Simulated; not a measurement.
## Calculated 93Nb nuclear quadrupole resonance for LaTiNbO₆

Cell: a computed structure from the Materials Project (it need not be an observed phase).

Space group C2 (No. 5); a = 11.2776, b = 8.9472, c = 5.3219 Å, β = 115.17°.

```csv
site,Wyckoff,site symmetry,x,y,z
La1,2b,2,0.5000,0.6891,0.5000
La2,2a,2,0.5000,0.3116,0.0000
Ti,4c,1,0.2662,0.9173,0.7999
Nb,4c,1,0.7305,0.0810,0.6958
O7,4c,1,0.1400,0.0386,0.9010
O9,4c,1,0.8601,0.9600,0.5955
O11,4c,1,0.3608,0.9169,0.2097
O13,4c,1,0.6396,0.0804,0.2825
O15,4c,1,0.6441,0.7592,0.2784
O17,4c,1,0.3584,0.2463,0.2222
```

One atom of each set is listed; the run and its k-mesh use a cell of 18 atoms with edges of 7.20, 7.20, 5.32 Å.

Level of theory: DFT, r2SCAN, plane waves and PAW, scalar-relativistic, 500 eV cutoff, Γ-centred 4×4×5 k-points, Fermi–Dirac smearing 0.02 eV.

93Nb: I = 9/2, Q = -320.0 mb (year-2017 value). Static lattice, zero field.

(1) At which frequencies do the 93Nb NQR lines lie?

## Answers

(1) For I = 9/2 and η = 0 the lines are |C_Q|/24 times 1, 2, 3 and 4; η shifts the lowest up most. At large η the states mix, and weaker lines appear at sums of the main ones; lines under 5 % of the strongest are left out.

```tsv
site	atoms	V_zz (10²¹ V/m²)	C_Q (MHz)	η	line frequencies (MHz)
Nb	2	4.92	-38.0	0.83	3.49, 4.13, 5.08, 5.97, 7.62
```

At this cell the r2SCAN pressure is -6 GPa, so with r2SCAN the cell would shrink if it were relaxed. The entry's cell may itself be off. The largest force is 0.8 eV/Å, so the atoms aren't at the calculated equilibrium and relaxing them would move these values. Without spin–orbit coupling (the program notes it for Nb) the gradients can shift by some per cent, and by up to a factor of two, as the program warns.

The run behind this (18 atoms in its input) took 2.9 min of wall time on one thread of Arm Neoverse V2. Launch command: `dft run input.yaml --threads 1 --pin off --max-ram 2560MiB --backend cpu --events-out ev --progress --plain --runs-dir out`. The host was shared with other jobs. The program was a development build.
